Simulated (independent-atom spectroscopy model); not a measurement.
## Simulated characterisation of HfGeO₄

Density 8.434 g/cm³ (from a cell in the Crystallography Open Database); formula mass 315 g/mol; mass fractions Hf 56.7 %, Ge 23.0 %, O 20.3 %.

**Photoelectron survey.** Simulated without chemical shifts from Dirac-Slater cross sections, dipole angular factors and TPP-2M paths; analyser transmission is flat. The TPP-2M gap parameter is set to 0, which shortens the paths if the solid is an insulator. At this photon energy non-dipole terms are ignored and TPP-2M is extrapolated. Listed are full shells bound by more than 14 eV, with kinetic energy above 150 eV and area above 1 % of the strongest (a doublet is listed only if both partners pass the cuts on binding and kinetic energy, and then whole if its stronger partner passes 1 %); Auger lines and the 2s levels of N, O and F are left out, and shallow levels are bands in real solids.

Conditions: photon energy 2984.3 eV, 90° between source and analyser.

| binding energy (eV) | assignment | relative intensity |
| --- | --- | --- |
| 14.2 | Hf 4f7/2 | 5.4 |
| 15.9 | Hf 4f5/2 | 4.3 |
| 29.9 | Hf 5p3/2 | 3.5 |
| 38.0 | Hf 5p1/2 | 1.8 |
| 64.2 | Hf 5s | 1.9 |
| 120.8 | Ge 3p3/2 | 6.6 |
| 124.9 | Ge 3p1/2 | 3.5 |
| 180.1 | Ge 3s | 5.6 |
| 211.5 | Hf 4d5/2 | 28.0 |
| 220.0 | Hf 4d3/2 | 20.2 |
| 380.7 | Hf 4p3/2 | 23.3 |
| 438.2 | Hf 4p1/2 | 11.3 |
| 532.0 | O 1s | 25.3 |
| 538.0 | Hf 4s | 9.3 |
| 1217.0 | Ge 2p3/2 | 39.3 |
| 1248.1 | Ge 2p1/2 | 20.5 |
| 1414.6 | Ge 2s | 21.8 |
| 1662.0 | Hf 3d5/2 | 100.0 |
| 1716.0 | Hf 3d3/2 | 68.5 |
| 2107.0 | Hf 3p3/2 | 40.0 |
| 2365.0 | Hf 3p1/2 | 13.6 |
| 2601.0 | Hf 3s | 7.6 |

**Electron mean free paths.** Calculated: TPP-2M for λ, Dirac partial waves of free atoms for elastic scattering, and the effective attenuation length L = λ(1 − 0.738 ω), ω being the single-scattering albedo. The TPP-2M gap parameter is set to 0, which shortens the paths if the solid is an insulator. Both formulas are extrapolated above 2 keV.

TPP-2M valence count per formula unit: 32; free-electron plasmon energy 26.7 eV.

```
energy (eV)  inelastic λ (nm)  elastic (nm)  transport (nm)  albedo  attenuation length (nm)
        165             0.531         0.316            1.04   0.339                    0.398
        500             0.999         0.598            2.45   0.290                    0.785
        700              1.26         0.727            3.34   0.274                     1.01
       1000              1.64         0.899            4.85   0.252                     1.33
       2000              2.79          1.38            11.2   0.200                     2.38
       3000              3.85          1.79            19.1   0.168                     3.38
       3480              4.34          1.98            23.5   0.156                     3.84
       5000              5.85          2.50            39.0   0.130                     5.28
```

**X-ray fluorescence.** Calculated with the Sherman equation for a thick sample under monochromatic light: primary fluorescence only, ideal detector. Only a fixed set of main lines is modelled (Kα, Kβ; from Sc Lℓ, Lη, Lα, Lβ1-4,6,15, Lγ1-3; from Gd Mα and Mβ, which are rough), and Siegbahn partners within 80 eV are merged at their weighted mean. Lines under 1 keV or 0.3 % are left out.

Conditions: 30 keV photons, incidence 30°, take-off 60° from the surface.

```csv
energy (keV),assignment,relative intensity,depth (μm)
1.645,"Hf Mα1,2",1.1,0.52
6.960,Hf Lℓ,2.9,5.7
7.893,"Hf Lα1,2",81.9,7.5
8.139,Hf Lη,1.5,8.0
8.905,Hf Lβ4,17.1,9.5
9.023,Hf Lβ6,1.2,9.8
9.023,Hf Lβ1,70.4,9.8
9.163,Hf Lβ3,23.3,10
9.346,"Hf Lβ2,15",19.9,10
9.876,"Ge Kα1,2",100.0,6.0
10.516,Hf Lγ1,9.0,6.9
10.866,"Hf Lγ2,3",6.0,5.8
10.980,"Ge Kβ1,3",14.1,5.9
11.101,Ge Kβ2,0.31,6.1
```

The depth is the 1/e sampling depth of each line in this geometry.

**Electron-excited X-ray lines.** Calculated thin-foil intensities (RBEB ionisation, xraylib yields and rates) for an ideal detector. Only a fixed set of main lines is modelled (Kα, Kβ; from Sc Lℓ, Lη, Lα, Lβ1-4,6,15, Lγ1-3; from Gd Mα and Mβ, which are rough), and Siegbahn partners within 80 eV are merged at their weighted mean. Lines under 0.5 % are left out.

Conditions: 300 keV beam, spectrum up to 20 keV.

| energy (keV) | assignment | relative intensity |
| --- | --- | --- |
| 0.525 | O Kα1,2 | 100.0 |
| 1.037 | Ge Lℓ | 2.4 |
| 1.068 | Ge Lη | 0.92 |
| 1.188 | Ge Lα1,2 | 49.5 |
| 1.219 | Ge Lβ1 | 20.9 |
| 1.291 | Ge Lβ3,4 | 2.7 |
| 1.645 | Hf Mα1,2 | 86.6 |
| 1.699 | Hf Mβ | 25.6 |
| 6.960 | Hf Lℓ | 2.3 |
| 7.893 | Hf Lα1,2 | 50.3 |
| 8.139 | Hf Lη | 0.57 |
| 8.905 | Hf Lβ4 | 4.1 |
| 9.023 | Hf Lβ6 | 0.54 |
| 9.023 | Hf Lβ1 | 21.7 |
| 9.163 | Hf Lβ3 | 5.3 |
| 9.346 | Hf Lβ2,15 | 8.7 |
| 9.876 | Ge Kα1,2 | 44.5 |
| 10.516 | Hf Lγ1 | 3.9 |
| 10.866 | Hf Lγ2,3 | 2.4 |
| 10.980 | Ge Kβ1,3 | 6.4 |
